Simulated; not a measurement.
AgB2:

```
Ag B
1.0
     3.00000    0.00000    0.00000
    -1.50000    2.59808    0.00000
     0.00000    0.00000    3.24000
Ag B
1 2
Direct
  0.00000 0.00000 0.00000
  0.66667 0.33333 0.50000
  0.33333 0.66667 0.50000
```

| Property | Result |
| --- | --- |
| Program | unnamed code |
| Task | relaxation of cell and atoms |
| Functional | LDA |
| Potentials or basis | built-in PAW |
| Cutoff | 420 eV (not typed: the program's choice for these potentials) |
| k mesh | 10 × 10 × 8 |
| Occupations | fermi-dirac, width 0.05 eV |
| Spin | no spin polarisation |

At the start: volume 8.42 Å³/atom.

Question: Where does the relaxation end?

Answer: It ends after 13 steps and the volume is 10.04 Å³/atom (+19.2 %); space group P6/mmm (No. 191, to 0.05 Å).

Step by step:
```
step  energy change (eV)  largest force (eV/Å)  volume (Å³)
   1              0.0000                0.0000        25.25
   2             -0.4525                0.0000        27.16
   3             -0.6659                0.0000        28.51
   4             -0.7757                0.0000        28.71
   5             -0.8124                0.0000        29.90
   6             -0.8134                0.0000        29.77
   7             -0.8134                0.0000        29.76
   8             -0.8450                0.0000        29.76
   9             -0.8493                0.0000        30.01
  10             -0.8496                0.0000        30.11
  11             -0.8500                0.0000        30.11
  12             -0.8500                0.0000        30.11
  13             -0.8500                0.0000        30.11
```

Final structure:
```cif
data_structure
_symmetry_space_group_name_H-M 'P 1'
_symmetry_Int_Tables_number 1
_cell_length_a 2.9767
_cell_length_b 2.9767
_cell_length_c 3.9241
_cell_angle_alpha 90.000
_cell_angle_beta 90.000
_cell_angle_gamma 120.000
_cell_volume 30.11
loop_
_atom_site_label
_atom_site_type_symbol
_atom_site_fract_x
_atom_site_fract_y
_atom_site_fract_z
_atom_site_occupancy
Ag1 Ag 0.00000 0.00000 0.00000 1
B1 B 0.66667 0.33333 0.50000 1
B2 B 0.33333 0.66667 0.50000 1
```

Caveat: the volume moved by over 15 %; the plane-wave basis is chosen anew once the cell has moved, so the energies of steps on either side of that aren't comparable; the PAW data sets come from PBE, with cores solved anew for the run's functional, which leaves a small shift of forces and pressure.

Run time: the LDA cell relaxation behind this (3 atoms in its input) took 14 s of wall time on 2 threads of Arm Neoverse V2, with a peak memory of 0.32 GiB. Launch command: `dft run input.yaml --threads 2 --pin off --max-ram 5632MiB --backend cpu --events-out ev --progress --plain --runs-dir out`. The host was shared, and the program was a development build.
